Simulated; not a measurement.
## YOF, space group P4/nmm: a single point, step by step

With the Python package of the program (0.2.0).

The cells in order, each with its output:

In [1]:
```python
from pathlib import Path
import warnings

import dft as az
from ase import Atoms
import numpy as np
```

In [2]:
```python
warnings.simplefilter("ignore", az.DeckWarning)
```

In [3]:
```python
atoms = Atoms(
    ["Y", "Y", "O", "O", "F", "F"],
    scaled_positions=[
        (0.5, 0.0, 0.711476),
        (0.0, 0.5, 0.288524),
        (0.0, 0.0, 0.5),
        (0.5, 0.5, 0.5),
        (0.5, 0.5, 0.0),
        (0.0, 0.0, 0.0),
    ],
    cell=[
        (3.832269, 0.0, 0.0),
        (0.0, 3.832269, 0.0),
        (0.0, 0.0, 5.446659),
    ],
    pbc=True,
)
crystal = az.Crystal.from_ase(atoms)
```

In [4]:
```python
crystal.resolved().sites[-1]
```
Out [4]:
```text
Site(symbol='F', position=(0.0, 0.0, 0.0), moment=None, axis=None, held=None, saved=None)
```

In [5]:
```python
# settings of the run
calculation = (
    crystal.calculation()
    .functional("pbesol")
    .pseudopotentials("paw")
    .basis(35 * az.Ry, xc_grid=2)
    .accuracy("low")
    .kpoints(5, 5, 3, shift=0.5)
    .occupations("fixed")
    .density()
    .potential()
    .electron_localization_function()
    .output_files(volumetric_format="npy")
    .band_table()
    .density_of_states(energy_step=0.1, method="smearing", broadening_width=0.2, projected=True)
    .cutoff_correction(756)
)
session = calculation.session()
planned = session.plan(threads=1)
done = planned.execute()
rep = done.report
```

In [6]:
```python
rep["n_kpoints"], rep["n_symmetry_ops"], rep["n_pw"]
```
Out [6]:
```text
(12, 16, 1891)
```

In [7]:
```python
done.lattice.cell_ang
```
Out [7]:
```text
array([[3.832269, 0.      , 0.      ],
       [0.      , 3.832269, 0.      ],
       [0.      , 0.      , 5.446659]])
```

In [8]:
```python
print(f"free energy      {rep['free_energy_ev']:.5f} eV")
print(f"per atom         {rep['free_energy_ev'] / len(done.lattice.sites):.5f} eV")
print(f"SCF iterations   {rep['n_iterations']}  (converged: {rep['converged']})")

print(calculation.to_yaml())
```
```text
free energy      -10325.59824 eV
per atom         -1720.93304 eV
SCF iterations   7  (converged: True)
crystal:
  lattice:
    - [3.832269, 0.0, 0.0]
    - [0.0, 3.832269, 0.0]
    - [0.0, 0.0, 5.446659]
  atoms:
    - { symbol: "Y", position: [0.5, 0.0, 0.711476] }
    - { symbol: "Y", position: [0.0, 0.5, 0.288524] }
    - { symbol: O, position: [0.0, 0.0, 0.5] }
    - { symbol: O, position: [0.5, 0.5, 0.5] }
    - { symbol: F, position: [0.5, 0.5, 0.0] }
    - { symbol: F, position: [0.0, 0.0, 0.0] }
accuracy: low
basis:
  ecutwfc: 476.19925930478996
  xc_grid: 2
kpoints:
  mp_grid:
    grid: [5, 5, 3]
    shift: [0.5, 0.5, 0.5]
hamiltonian:
  xc: pbesol
  pseudopotentials:
    kind: paw
scf:
  occupations:
    method: fixed
output:
  write_density: true
  write_potential: true
  volumetric_format: npy
  elf: true
  dos:
    de: 0.1
    method:
      smearing:
        sigma: 0.2
    projected: true
  cutoff_correction: 756.0
  eigenvalues: true
```

In [9]:
```python
folder = Path(done.write_results("fields"))
print("densities in e/A^3, potentials in eV, ELF without unit")
for name in sorted(p.name for p in folder.glob("*.npy")):
    field = np.load(folder / name)
    print(f"{name:16s} {str(field.shape):16s} min {field.min():10.4f}  mean {field.mean():10.4f}  max {field.max():10.4f}")
```
```text
densities in e/A^3, potentials in eV, ELF without unit
elf.npy          (30, 30, 40)     min     0.0057  mean     0.3133  max     0.8825
rho.npy          (30, 30, 40)     min     0.0110  mean     0.6001  max    13.9991
v_es.npy         (30, 30, 40)     min   -52.5298  mean     4.1493  max    13.4075
v_tot.npy        (30, 30, 40)     min   -81.4624  mean    -6.5289  max     9.4365
```

In [10]:
```python
fermi = rep["fermi_energy_ev"]
print("levels less the Fermi level (eV) at the first k-points (first spin channel where there are two)")
for k, levels in list(zip(rep["kpoints_frac"], rep["eigenvalues_ev"]))[:3]:
    print("k = ({:.3f}, {:.3f}, {:.3f})".format(*k))
    print("   ", " ".join(f"{e - fermi:.3f}" for e in levels))
```
```text
levels less the Fermi level (eV) at the first k-points (first spin channel where there are two)
k = (0.100, 0.100, 0.167)
    -39.758 -39.684 -22.687 -21.847 -20.413 -19.928 -19.877 -19.674 -19.650 -19.449 -15.230 -15.004 -4.823 -4.640 -4.545 -4.288 -3.194 -2.958 -2.459 -2.213 -1.657 -1.178 -0.558 -0.141 5.512 5.718 5.904 6.361 7.249 7.789
k = (0.100, 0.100, -0.500)
    -39.749 -39.694 -22.670 -21.838 -20.572 -19.953 -19.816 -19.695 -19.637 -19.305 -15.241 -15.074 -4.708 -4.498 -4.128 -3.842 -3.371 -3.109 -2.514 -2.333 -2.067 -1.932 -0.444 -0.062 5.788 6.093 6.379 6.569 7.149 7.793
k = (0.100, 0.300, 0.167)
    -39.735 -39.689 -22.563 -22.089 -20.583 -20.140 -19.838 -19.702 -19.638 -19.376 -14.964 -14.865 -4.654 -4.389 -4.229 -4.068 -3.692 -3.114 -2.453 -1.922 -1.366 -1.275 -1.105 -0.279 5.647 5.991 6.348 6.607 7.040 7.919
```

In [11]:
```python
dos = done.density_of_states()
energy = np.asarray(dos.energies_ev) - dos.fermi_ev
projected = done.projected_density_of_states()
# electrons in each projected shell, from the curves below the Fermi level
step = energy[1] - energy[0]
for index, site in enumerate(projected.sites):
    for shell in site.shells:
        curve = sum(np.sum(part.g_bin_mean_per_ev, axis=0) for part in shell.curves)
        print(f"site {index} {site.species:2s} {shell.label:3s} filled {curve[energy <= 0].sum() * step:7.3f}  at E_F {np.interp(0, energy, curve):7.3f} /eV")
```
```text
site 0 Y  4S  filled   1.965  at E_F   0.000 /eV
site 0 Y  5S  filled   0.334  at E_F   0.003 /eV
site 0 Y  4P  filled   5.971  at E_F   0.009 /eV
site 0 Y  4D  filled   1.540  at E_F   0.061 /eV
site 1 Y  4S  filled   1.965  at E_F   0.000 /eV
site 1 Y  5S  filled   0.334  at E_F   0.003 /eV
site 1 Y  4P  filled   5.971  at E_F   0.009 /eV
site 1 Y  4D  filled   1.540  at E_F   0.061 /eV
site 2 O  2S  filled   1.676  at E_F   0.001 /eV
site 2 O  2P  filled   4.843  at E_F   0.870 /eV
site 3 O  2S  filled   1.676  at E_F   0.001 /eV
site 3 O  2P  filled   4.843  at E_F   0.870 /eV
site 4 F  2S  filled   1.858  at E_F   0.000 /eV
site 4 F  2P  filled   5.610  at E_F   0.012 /eV
site 5 F  2S  filled   1.858  at E_F   0.000 /eV
site 5 F  2P  filled   5.610  at E_F   0.012 /eV
```

In [12]:
```python
# estimate of what a larger basis would gain, without a second SCF
estimate = rep.get("cutoff_correction")
if estimate:
    print("towards {} eV the energy would change by {:.2f} meV/atom".format(estimate["reference_ecutwfc_ev"], 1000 * estimate["energy_ev"] / len(done.lattice.sites)))
```
```text
towards 756.0 eV the energy would change by -0.63 meV/atom
```

Reading the output:
- The settings weren't tested for convergence.
- The run is spin-unpolarised.
- Semilocal gaps usually lie well under measured ones.
- The Fermi level of a run with fixed occupations marks the highest occupied state on its mesh, not mid-gap.
- Projections exist only for the shells that the potentials hold, some of them semicore, and samples at single energies can miss narrow peaks.
- The crystal has a gap of about 5.22 eV on the mesh; any density of states at or just above the Fermi level is the tail of the broadening.
- The fields are valence quantities on the plane-wave grid; their values near the nuclei depend on the potentials.
- The structure comes from a database of computed cells and needn't be a stable or known phase.
- Gaps and levels are Kohn-Sham values on a finite set of k-points, without spin-orbit coupling.
- The computed bands are complete only to about 7.0 eV above the Fermi level; beyond that the density of states is undercounted.
- It ran for 2.7 s on 1 thread of Arm Neoverse V2 (shared host), peak memory 0.41 GiB.
